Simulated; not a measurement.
Runs of the program on BN. Symmetry: F-43m, No. 216, cubic system. Conventional cell: a = 3.626 Å, b = 3.626 Å, c = 3.626 Å, α = 90.00°, β = 90.00°, γ = 90.00°. N (site symmetry -43m) has 4 B at 1.57 Å as nearest neighbours. B (site symmetry -43m) has 4 N at 1.57 Å as nearest neighbours. The cell is a database's computed one.

```csv
task,level,potentials or basis,k mesh,cutoff (eV),basis error allowed,gap on the mesh (eV),pressure (GPa),V0 of scaled cells (Å³/atom),B0 (GPa)
equation of state,r2SCAN,"all-electron LAPW, scalar-relativistic",13 × 13 × 13,-,0.001 eV/atom,-,-,5.88,391
equation of state,PBEsol,"all-electron LAPW, scalar-relativistic",13 × 13 × 13,-,0.001 eV/atom,-,-,5.86,(a)
single point,PBE0,all-electron PAW datasets made for the crystal,8 × 8 × 8,580,-,(b),-9.5,-,-
single point,HSE06,all-electron PAW datasets made for the crystal,8 × 8 × 8,580,-,5.77,-9.5,-,-
```

Alike in all rows: no spin polarisation; cell as given; smearing fermi-dirac 0.05 eV.

Question: Estimate the missing entries.

Answer: (a) 386; (b) 6.54.

A k mesh can miss the band edges.

Runs at the PBE level aren't shown here.

Wall-clock times with 2 atoms in the input: PBEsol equation of state, 2.2 min; r2SCAN equation of state, 2.3 min; PBE0 single point, 5 min; HSE06 single point, 5.7 min. They ran on one thread of Intel Xeon at 2.5 GHz (Skylake/Cascade Lake). The times give a sense of scale, and aren't a controlled comparison. The hosts were shared, and the program was a development build.
